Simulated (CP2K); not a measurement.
The system is SiO2.

```
Si O
1.0
     5.06339    0.00000    0.00000
     0.21527    5.05881    0.00000
    -2.63933   -2.52940    3.50342
Si O
2 4
Cartesian
  2.5317 0.0000 1.7517
  0.0000 0.0000 0.0000
  2.7125 -1.5095 2.2885
  3.5629 0.2448 0.5368
  2.8201 1.0199 2.9666
  1.0312 0.2448 1.2149
```

The cell comes from a database or a generator and needn't be the stable form of this composition.

Base run:

- Program: CP2K 2026.2
- Functional: BLYP
- Potentials or basis: POTENTIAL_UZH Si GTH-PBE-q4, O GTH-PBE-q6; DZVP-MOLOPT-PBE-GTH basis
- Density cutoff: 11565 eV
- k mesh: 8 × 8 × 8
- Occupations: fermi-dirac, width 0.05 eV
- Spin: no spin polarisation

Its results: band gap on the k mesh 6.73 eV, direct; pressure 5.3 GPa; largest force 0.345 eV/Å.

Task: After a change of settings the same cell gave: band gap on the k mesh 6.44 eV, direct; pressure 3.6 GPa; largest force 0.330 eV/Å. Which change was it?
A. functional from BLYP to LDA
B. functional from BLYP to PBEsol
C. functional from BLYP to RPBE
D. functional from BLYP to HLE16

Result: A.

LDA binds more tightly than BLYP, so the same cell stands under less pressure.

Caveats: the potentials were made for another functional, which shifts forces and pressure; the basis of atomic orbitals isn't converged, which shifts pressures, moduli and gaps.

Run times: 7 timed runs behind this (inputs of 6 atoms) took 23 to 49 s of wall time each (median 27 s), on 2 MPI ranks of Arm Neoverse V2. For example: LDA single point, 23 s; BLYP single point, 24 s; PBE single point, 24 s; PBEsol single point, 27 s; RPBE single point, 27 s; HLE16 single point, 28 s. Each time covers all that its run computed. The hosts were shared, so the times are rough.
